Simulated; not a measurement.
Theory: DFT, r2SCAN, PAW with the program's default frozen-core files, scalar-relativistic.

Fixed geometries (conventional cell, sites, source; prototypes and MP cells may be hypothetical) and settings:

AgSbTe2: P4/mmm, a = 4.35 Å, b = 4.35 Å, c = 6.06 Å, α = 90.00°, β = 90.00°, γ = 90.00°; Ag 1c (0.500 0.500 0.000), Sb 1b (0.000 0.000 0.500), Te 1d (0.500 0.500 0.500), Te 1a (0.000 0.000 0.000); MP-relaxed cell mp-12359; 8×8×6 k mesh, smearing 0.05 eV, no spin
CoTePb2O6: Fm-3m, a = 8.01 Å, b = 8.01 Å, c = 8.01 Å, α = 90.00°, β = 90.00°, γ = 90.00°; Co 4a (0.000 0.000 0.000), Te 4b (0.500 0.000 0.000), Pb 8c (0.250 0.750 0.750), O 24e (0.500 0.761 0.000); COD 2002812, reported; 6×6×6 k mesh, smearing 0.03 eV, cell moment 3.0 μB from parallel starts
SrTe: Pm-3m, a = 4.09 Å, b = 4.09 Å, c = 4.09 Å, α = 90.00°, β = 90.00°, γ = 90.00°; Sr 1a (0.000 0.000 0.000), Te 1b (0.500 0.500 0.500); MP-relaxed cell mp-10653; 6×6×6 k mesh, smearing 0.01 eV, no spin

Semilocal functionals give too small gaps and can close them; gaps under 0.4 eV may also close off the mesh.

No spin–orbit coupling, which matters for the heavy atoms here.

The table gives the Bader charge on Te.

```tsv
compound	charge	gap
AgSbTe2 (P4/mmm, site d)	?	none
AgSbTe2 (P4/mmm, site a)	-0.38 e	none
CoTePb2O6 (Fm-3m)	?	1.35 eV
SrTe (Pm-3m)	-1.48 e	0.92 eV
```

What belongs in the row "AgSbTe2 (P4/mmm, site d)", column "charge"?

-0.32 e.

Give the missing entry: row "CoTePb2O6 (Fm-3m)", column "charge".

+3.48 e.

Time and hardware: 3 timed runs behind this (inputs of 2 to 10 atoms) took 14 s to 4.4 min of wall time each, on 1 to 4 threads of AMD EPYC 7R43 (Zen 3), where recorded. Launch command of the longest: `dft run input.yaml --threads 4 --pin off --max-ram 16384MiB --backend cpu --events-out ev --progress --plain --runs-dir out`. Some hosts were shared with other jobs. The program was a development build.
